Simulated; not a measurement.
The system is TlFe2S2.

```
Tl Fe S
1.0
    -1.81301    1.81301    7.26446
     1.81301   -1.81301    7.26446
     1.81301    1.81301   -7.26446
Tl Fe S
1 2 2
Direct
  0.00000 0.00000 0.00000
  0.25000 0.75000 0.50000
  0.75000 0.25000 0.50000
  0.35272 0.35272 0.00000
  0.64728 0.64728 0.00000
```

The cell comes from a database or a generator and needn't be the stable form of this composition.

Alike in all runs: program unnamed; functional PBE; potentials or basis built-in PAW; cutoff 420 eV (not typed: the program's choice for these potentials); k mesh 10 × 10 × 10; occupations fermi-dirac, width 0.05 eV.

Starts and where they ended:

| start | free energy over the lowest (meV/atom) | net moment (μB) | site or absolute moments (μB) | gap |
| --- | --- | --- | --- | --- |
| collinear spin, ferromagnetic start of up to 3 μB | 0.0 | 5.70 | Tl +0.06; Fe +2.61; S +0.06 | none (metal or under the smearing width) |
| collinear spin, antiferromagnetic start of up to 3 μB | 21.8 | 0.00 | Tl +0.00; Fe +2.04, -2.04; S -0.00 | none (metal or under the smearing width) |
| collinear spin, ferrimagnetic start of up to 3 μB | 21.8 | 0.00 | Tl +0.00; Fe +2.04, -2.04; S -0.00 | none (metal or under the smearing width) |
| collinear spin, random start of up to 2.24 μB | 21.8 | 0.00 | Tl -0.00; Fe +2.04, -2.04; S +0.00 | none (metal or under the smearing width) |
| no spin polarisation | 114.5 | - | - | none (metal or under the smearing width) |

The spin-polarised runs without a constraint all converged, yet they end up to 22 meV/atom apart: a converged run can sit in a state that isn't the lowest. Allowing spin polarisation gains 114 meV/atom. A still lower state may exist.

Caveats: forces of over 1 eV/Å show positions far from the minimum, so gaps and moduli don't describe the material at rest (some runs).

Run times: 5 timed runs behind this (PBE single point; inputs of 5 atoms) took 6 to 40 s of wall time each (median 37 s), on 2 threads of Intel Xeon Platinum 8375C (Ice Lake). Launch command: `dft run input.yaml --threads 2 --pin off --max-ram 5632MiB --backend cpu --events-out ev --progress --plain --runs-dir out`. The hosts were shared, and the program was a development build.
